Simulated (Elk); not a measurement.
**Deep levels in TmMg**

```yaml
crystal:
  lattice:
    - [3.74697, 0.00000, 0.00000]
    - [0.00000, 3.74697, 0.00000]
    - [0.00000, 0.00000, 3.74697]
  atoms:
    - { symbol: Tm, position: [0.50000, 0.50000, 0.50000] }
    - { symbol: Mg, position: [0.00000, 0.00000, 0.00000] }
```

Atom numbers follow the list: Tm1, Mg2.

The cell is the one relaxed in the Materials Project (mp-1505), not relaxed further here; entries there can be hypothetical.

Where the f shell is localised, expect the real compound to differ from this run without U.

Runs of this kind can end on a higher state of the open shell or of the magnetic order, so this needn't be the ground state of the method.

All numbers below come from DFT, PBE, all-electron APW+lo, Dirac cores, scalar-relativistic bands in Elk 11.2.3 with local patches.

Settings: a Γ-centred 8×8×8 k mesh, Fermi–Dirac smearing of 0.0544 eV, R·Kmax = 8 on the mean sphere radius, lmax = 10, spin-polarised from start moments Tm1 up, ending with a cell moment of 1.24 μB; Elk's stock basis has no local orbital for empty d or f shells, so empty levels can lie too high; no run of a second program bears this one out, and levels, gaps and moments can depend on Elk's basis and start.

Levels are Kohn–Sham eigenvalues in eV below the Fermi level. Cores are solved by the Dirac equation on point nuclei, without Breit or QED terms; the bands are scalar-relativistic. These are initial-state values: measured binding energies are usually larger (except deep s levels of the heaviest atoms), while splittings and shifts carry over better.

Tm1 (sphere radius 2.80 bohr, 67.28 e inside): 1s 59217.9, 2s 9983.6, 2p1/2 9514.8, 2p3/2 8534.6, 3s 2242.5, 3p1/2 2036.5, 3p3/2 1829.49, 3d3/2 1478.41, 3d5/2 1433.18, 4s 440.31, 4p1/2 357.47, 4p3/2 310.70, 4d3/2 174.49, 4d5/2 165.97
Mg2 (sphere radius 2.20 bohr, 10.53 e inside): 1s 1254.98

Time and hardware: the Elk run behind this (2 atoms in its input) took 4.8 min of wall time on one thread (processor not recorded). Launch command: `OMP_NUM_THREADS=1 elk`.
